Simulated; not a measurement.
**RbPH₂O₄ — ¹⁷O NMR of the central transition**

Cell: a Materials Project structure (computed, not necessarily an observed phase), atoms as given.

Space group P2_1/c (No. 14); a = 8.3610, b = 6.5338, c = 9.4238 Å, β = 112.56°.

```
site  Wyckoff  site symmetry       x       y       z
  Rb       4e              1  0.7428  0.2370  0.2209
  H5       4e              1  0.9386  0.9226  0.0376
  H9       4e              1  0.6157  0.7836  0.1603
   P       4e              1  0.2680  0.2911  0.0137
 O17       4e              1  0.5808  0.7526  0.0453
 O21       4e              1  0.8765  0.9182  0.5955
 O25       4e              1  0.6411  0.6423  0.8204
 O29       4e              1  0.8140  0.5580  0.4856
```

One atom of each set is listed.

Method: Kohn–Sham DFT, r2SCAN, plane waves and PAW, scalar-relativistic, 500 eV cutoff, Γ-centred 3×4×3 k-points, Fermi–Dirac smearing 0.02 eV.

¹⁷O has I = 5/2 and Q = -25.58 mb (Pyykkö 2018); at 16.4 T its Larmor frequency is ν₀ = 94.7 MHz. Only the quadrupole interaction is simulated: positions count from each site's isotropic chemical shift, and J coupling is left out, as are shift anisotropy and dipolar coupling, which fast spinning averages.

**Question.** Simulate the second-order pattern (fast magic-angle spinning, Gaussian broadening 0.2 kHz) of site O17 (1 H at 1.03 Å, 1 P at 1.59 Å, angle 117°; also 1 Rb at 2.90 Å).

**Answer.** The calculation gives C_Q = -7.09 MHz and η = 0.70, so ν_Q = 1.06 MHz and the centre of gravity lies at -39.1 ppm (-3.70 kHz).

| offset (kHz) | height |
| --- | --- |
| -9.093 | 0 |
| -8.848 | 0 |
| -8.603 | 4 |
| -8.359 | 8 |
| -8.114 | 8 |
| -7.869 | 8 |
| -7.624 | 10 |
| -7.380 | 19 |
| -7.135 | 21 |
| -6.890 | 22 |
| -6.645 | 23 |
| -6.401 | 24 |
| -6.156 | 25 |
| -5.911 | 27 |
| -5.666 | 29 |
| -5.422 | 31 |
| -5.177 | 34 |
| -4.932 | 40 |
| -4.688 | 82 |
| -4.443 | 100 |
| -4.198 | 77 |
| -3.953 | 71 |
| -3.709 | 72 |
| -3.464 | 82 |
| -3.219 | 87 |
| -2.974 | 66 |
| -2.730 | 57 |
| -2.485 | 51 |
| -2.240 | 47 |
| -1.995 | 44 |
| -1.751 | 41 |
| -1.506 | 39 |
| -1.261 | 37 |
| -1.016 | 35 |
| -0.772 | 33 |
| -0.527 | 32 |
| -0.282 | 29 |
| -0.038 | 9 |
| 0.207 | 0 |
| 0.452 | 0 |

At O17 V_zz runs parallel to the line that joins its two neighbours (within 4°).

The largest force is 0.7 eV/Å, so the atoms aren't at the calculated equilibrium and relaxing them would move these values.

The run took 3.4 min of wall time (3.5 min of CPU time) and 1.9 GiB at its peak, on 1 thread of Arm Neoverse V1 (aarch64; 8 cores open to the job, memory cap 2.5 GiB, no GPU), a shared host with a load of 0.8 a core.
